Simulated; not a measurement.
What does the program print for the nuclei with this input?

The cell is a computed structure from the Materials Project (it need not be an observed phase).

```yaml
crystal:
  lattice:
    - [0.0, 5.291711, 5.291711]
    - [5.291711, 0.0, 5.291711]
    - [5.291711, 5.291711, 0.0]
  atoms:
    - { symbol: Ca, position: [0.125, 0.625, 0.125] }
    - { symbol: Ca, position: [0.125, 0.125, 0.625] }
    - { symbol: Ca, position: [0.625, 0.125, 0.125] }
    - { symbol: Ca, position: [0.125, 0.125, 0.125] }
    - { symbol: Nb, position: [0.625, 0.125, 0.625] }
    - { symbol: Nb, position: [0.625, 0.625, 0.125] }
    - { symbol: Nb, position: [0.125, 0.625, 0.625] }
    - { symbol: Nb, position: [0.625, 0.625, 0.625] }
    - { symbol: O, position: [0.0, 0.0, 0.0] }
    - { symbol: O, position: [0.25, 0.25, 0.25] }
    - { symbol: O, position: [0.307404, 0.307404, 0.692596] }
    - { symbol: O, position: [0.557404, 0.557404, 0.942596] }
    - { symbol: O, position: [0.692596, 0.307404, 0.692596] }
    - { symbol: O, position: [0.692596, 0.307404, 0.307404] }
    - { symbol: O, position: [0.307404, 0.692596, 0.692596] }
    - { symbol: O, position: [0.307404, 0.692596, 0.307404] }
    - { symbol: O, position: [0.692596, 0.692596, 0.307404] }
    - { symbol: O, position: [0.942596, 0.557404, 0.557404] }
    - { symbol: O, position: [0.557404, 0.942596, 0.942596] }
    - { symbol: O, position: [0.942596, 0.942596, 0.557404] }
    - { symbol: O, position: [0.942596, 0.557404, 0.942596] }
    - { symbol: O, position: [0.557404, 0.942596, 0.557404] }
kpoints:
  mp_grid: { grid: [4, 4, 4] }
scf:
  occupations: { method: fermi_dirac, width: 0.02 }
hamiltonian:
  xc: r2scan
  pseudopotentials: { kind: paw }
output:
  forces: true
  stress: true
  populations: true
  efg:
    quadrupole_moments_barn: { Ca: -0.0408, Nb: -0.32, O: -0.02558 }
    contact_densities: true
  write_density: true
  write_potential: true
  elf: true
  volumetric_format: npy
```

```sh
dft run input.yaml --threads 1 --pin off --max-ram 2560MiB --backend cpu --events-out ev --progress --plain --runs-dir out
```

Of the output, the block on the nuclei alone is shown; the set-up, the SCF iterations, energies, forces and stress are cut. One atom of each set with nearly equal values is shown.

```
--- PAW observables at the nuclei: V_zz in 10²¹ V/m², potentials from the cell's mean, atoms counted from 1 ---
  atom   1  Ca V_zz =    -8.637827   η = 0.0000   by run symmetry: allowed   C_q = +8.5216 MHz
            electrostatic potential = -2216.333121 V   contact ρ = 41202.671819 e/Å³
  atom   5  Nb V_zz =    +2.369566   η = 0.0000   by run symmetry: allowed   C_q = -18.3347 MHz
            electrostatic potential = -6131.114849 V   contact ρ = 540545.759360 e/Å³
  atom   9  O  V_zz =    -0.000000   η = 0.0000   by run symmetry: forbidden   C_q = +0.0000 MHz
            electrostatic potential = -626.218716 V   contact ρ = 2151.821486 e/Å³
  atom  11  O  V_zz =    +0.863412   η = 0.5032   by run symmetry: allowed   C_q = -0.5340 MHz
            electrostatic potential = -623.671504 V   contact ρ = 2152.366342 e/Å³
```

The run took 38 s of wall time (38 s of CPU time) and 1.6 GiB at its peak, on 1 thread of Intel Xeon 6975P-C (Granite Rapids) (x86_64; 48 cores open to the job, memory cap 2.5 GiB, no GPU), a shared host with a load of 0.5 a core.

At this cell the r2SCAN pressure is -8 GPa, so with r2SCAN the cell would shrink if it were relaxed. The entry's cell may itself be off. The largest force is 0.4 eV/Å, so the atoms aren't at the calculated equilibrium and relaxing them would move these values. Without spin–orbit coupling (the program notes it for Nb) the gradients can shift by some per cent, and by up to a factor of two, as the program warns.
